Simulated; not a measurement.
# SiO2: Ga on a Si site

Computed with a plane-wave PAW code (scalar-relativistic, PAW set soft_2): PBE, collinear spin where a state has unpaired electrons to hold, 420 eV cutoff, k-mesh 2×2×2 shifted by half a step.

The relaxed host crystal (Kohn–Sham gap 5.74 eV over the whole zone):

```
Si O
1.0
    -2.51315    2.51315    3.68587
     2.51315   -2.51315    3.68587
     2.51315    2.51315   -3.68587
Si O
2 4
Direct
  0.00000 0.00000 0.00000
  0.75000 0.25000 0.50000
  0.37500 0.21748 0.34248
  0.96748 0.62500 0.84248
  0.78252 0.12500 0.15752
  0.87500 0.03252 0.65752
```

Supercell of 24 atoms, rows of the matrix [[1,-1,0],[1,1,2],[-1,-1,0]] times the cell vectors; Ga on a Si site at (0.000, 0.000, 0.000) in fractions of the cell above. Atoms are relaxed at the host's cell; charged cells sit in a uniform background. The cell loses 1 of its 8 Si, so this is a heavily doped crystal.

The defect was relaxed in the charges 0, -1. Distances from the Ga atom (Å), by shell of the perfect crystal:

| shell | perfect crystal | state A | state B |
| --- | --- | --- | --- |
| 4 O | 1.63 | 1.83 | 1.83 |
| 4 Si | 3.12 | 3.14 | 3.12 |

| state | moment of the cell (μB) | moment on Ga (μB) | gap of the cell on the mesh (eV) | carriers |
| --- | --- | --- | --- | --- |
| A | 1.00 | 0.01 | 0.05 | in a band of the host or near its edge |
| B | 0.00 | 0.00 | 6.12 | none in the bands |

On this mesh the host's own supercell has a gap of 6.68 eV.

Which state has which charge?

A has charge 0; B has charge -1.

At charge 0 a carrier lies in a band of the host or at its edge (levels aligned by the semicore states), so it isn't shown to be bound to the defect (semilocal functionals spread carriers too far and can miss a bound one), and no level is taken from that state.

No formation energy is given, since the neutral cell holds a carrier in a band.

Caveats: semilocal functionals make gaps too small, which shifts levels too; small supercell, so energies and levels can be off by tenths of an eV; the atoms kept the symmetry of the start, so a distorted state could lie lower.

Gallium brings one valence electron fewer than silicon, so the neutral cell has a hole in the oxygen 2p states at the top of the valence band. The moment of 1.00 μB, with only 0.01 μB on Ga, fits this picture: gallium stays essentially trivalent, and the added electron of the negative charge state fills the oxygen-derived hole.

The Ga–O distance is 1.83 Å in both states, against 1.63 Å in the host, so the expansion reflects the larger size of Ga(III) rather than the hole. The silicon shell barely moves, which suggests that the flexible Si–O–Ga bridges take up the longer bonds by closing their angles.

The spread-out hole disagrees with what is known of trivalent acceptors in quartz, where aluminium and gallium trap it on a single neighbouring oxygen with one lengthened bond. Self-interaction error, together with the retained symmetry, probably suppresses that small polaron here. The equal Ga–O bonds of the neutral state are therefore no evidence against hole trapping.

Run times: 6 of the runs behind this needed 1.7 to 28 s of wall time each (median 6.7 s), on 8 threads of Arm Neoverse V2. Among them: PBE single point (24 atoms), 1.7 s; PBE cell relaxation (6 atoms), 7.1 s; PBE relaxation (2 runs, 24 atoms), 6.3 to 22 s each; PBE phonon run, 28 s. Launch command: `dft run input.yaml --threads 8 --pin off --max-ram 16384MiB --backend cpu --events-out ev --progress --plain --runs-dir out`. Each time covers all that its run computed. The machines were shared, so the times are rough. The program was a development build.
